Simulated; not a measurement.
# Relaxing ZnGeO3

These are results of an electronic-structure code, DFT PBE, scalar-relativistic, plane waves, PAW, not measurements.

The start is a database structure of ZnGeO3, space group R-3 (No. 148).

Input of the last, converged step (default PAW datasets):

```yaml
crystal:
  lattice:
    - [2.5226879821, 1.4564745856, 4.6942009829]
    - [-2.5226879821, 1.4564745856, 4.6942009829]
    - [0.0, -2.9129491711, 4.6942009829]
  atoms:
    - { symbol: Zn, position: [0.631633, 0.631633, 0.631633] }
    - { symbol: Zn, position: [0.368367, 0.368367, 0.368367] }
    - { symbol: Ge, position: [0.843653, 0.843653, 0.843653] }
    - { symbol: Ge, position: [0.156347, 0.156347, 0.156347] }
    - { symbol: O, position: [0.560933, 0.953628, 0.214182] }
    - { symbol: O, position: [0.953628, 0.214182, 0.560933] }
    - { symbol: O, position: [0.214182, 0.560933, 0.953628] }
    - { symbol: O, position: [0.439067, 0.046372, 0.785818] }
    - { symbol: O, position: [0.785818, 0.439067, 0.046372] }
    - { symbol: O, position: [0.046372, 0.785818, 0.439067] }
basis:
  ecutwfc: 420
kpoints:
  mp_grid: { grid: [6, 6, 6] }
hamiltonian:
  xc: pbe
scf:
  occupations: { method: gaussian, width: 0.02 }
output:
  forces: true
  stress: true
  eigenvalues: true
relax:
  adjacent_minimum: "off"
  f_tol: 0.01
  max_steps: 80
  cell: { stress_tol: 0.05 }
```

Launched as:

```bash
dft run input.yaml --threads 1 --pin off --max-ram 2560MiB --backend cpu --events-out ev --progress --plain --runs-dir out
```

It took 71 s on 1 thread of Arm Neoverse V2, with other jobs on the host, peak memory 0.49 GiB.

End of the output:

```
SCF converged after 6 iterations
Free energy (F): -18633.090777 eV
Harris-Foulkes:  -18633.090777 eV  (|F-HF|=7.28e-12)
Internal energy: -18633.090777 eV  (E = F + TS)
E sigma→0 (E₀):  -18633.090777 eV
Fermi energy:    9.351531 eV
--- Per-component energies (eV) ---
  E_band       = -127.715736
  E_kinetic    = 1539.329200
  E_local      = -9466.988783  (includes V_loc(G=0)·N_el)
  E_nonlocal   = 2381.249167
  E_hartree    = 3945.421509
  E_xc         = -863.570683
  E_vxc        = -793.397938  (∫ρ·V_xc dr)
  E_paw        = -8670.988760  (= ΣΔE_a)
  E_vpaw       = -1678.765116  (= ΣTr[D̂ρ^β])
  E_aug_tail   = 0.014798  (compensation charges beyond the density's cutoff)
  E_ewald      = -7497.557225
  E_smearing   =  0.000000  (= −TS)
  E_closure    = 0.000000  (closes the sum)
  Σ components = -18633.090777   (vs F -18633.090777, Δ=0.00e0)
--- Forces (eV/Å), atoms counted from 1 ---
  atom   1  Zn     0.00000000     0.00000000     0.00025792
  atom   2  Zn     0.00000000     0.00000000    -0.00025792
  atom   3  Ge     0.00000000     0.00000000    -0.00741798
  atom   4  Ge     0.00000000     0.00000000     0.00741798
  atom   5  O     -0.00078650    -0.00303051     0.00011285
  atom   6  O     -0.00223125     0.00219638     0.00011285
  atom   7  O      0.00301775     0.00083413     0.00011285
  atom   8  O      0.00078650     0.00303051    -0.00011285
  atom   9  O     -0.00301775    -0.00083413    -0.00011285
  atom  10  O      0.00223125    -0.00219638    -0.00011285
  max |Σ_I F_I| component: 4.34e-18 eV/Å
--- Stress (GPa, compression-positive) ---
        0.001649       0.000000       0.000000
        0.000000       0.001649       0.000000
        0.000000       0.000000      -0.002169
  P = ⅓ Tr σ = 0.0004 GPa (0.004 kbar)
--- Relaxed structure (5 steps of the walk, 5 accepted, 1 SCFs on fresh bases) ---
  F+E_penalty+E_count = -18633.09077721 eV   max|allowed force component| = 7.418e-3 eV/Å   (the final SCF, on the basis selected at the relaxed cell)
  cell:  # Å, volume = 103.1889 Å³
    - [2.520083, 1.454970, 4.690429]
    - [-2.520083, 1.454970, 4.690429]
    - [0.000000, -2.909941, 4.690429]
  atoms:
    - { symbol: Zn, position: [0.630659, 0.630659, 0.630659] }
    - { symbol: Zn, position: [0.369341, 0.369341, 0.369341] }
    - { symbol: Ge, position: [0.843384, 0.843384, 0.843384] }
    - { symbol: Ge, position: [0.156616, 0.156616, 0.156616] }
    - { symbol: O, position: [0.561162, 0.953190, 0.214421] }
    - { symbol: O, position: [0.953190, 0.214421, 0.561162] }
    - { symbol: O, position: [0.214421, 0.561162, 0.953190] }
    - { symbol: O, position: [0.438838, 0.046810, 0.785579] }
    - { symbol: O, position: [0.785579, 0.438838, 0.046810] }
    - { symbol: O, position: [0.046810, 0.785579, 0.438838] }
```

Absolute energies hang on the potentials; compare differences alone.

The result has space group R-3 (No. 148). Zn is coordinated by 3 O at 2.01 Å and 3 O at 2.35 Å; Ge is coordinated by 6 O at 1.90–1.96 Å; around O lie 2 Ge at 1.90–1.96 Å and 1 Zn at 2.01 Å (next Zn at 2.35 Å).

Against the elements it lies at -1.526 eV/atom. Formation energies are uncorrected and refer to the elements' standard structures at the same level (O₂ as a molecule).

A structure relaxed within its symmetry needn't be a true minimum.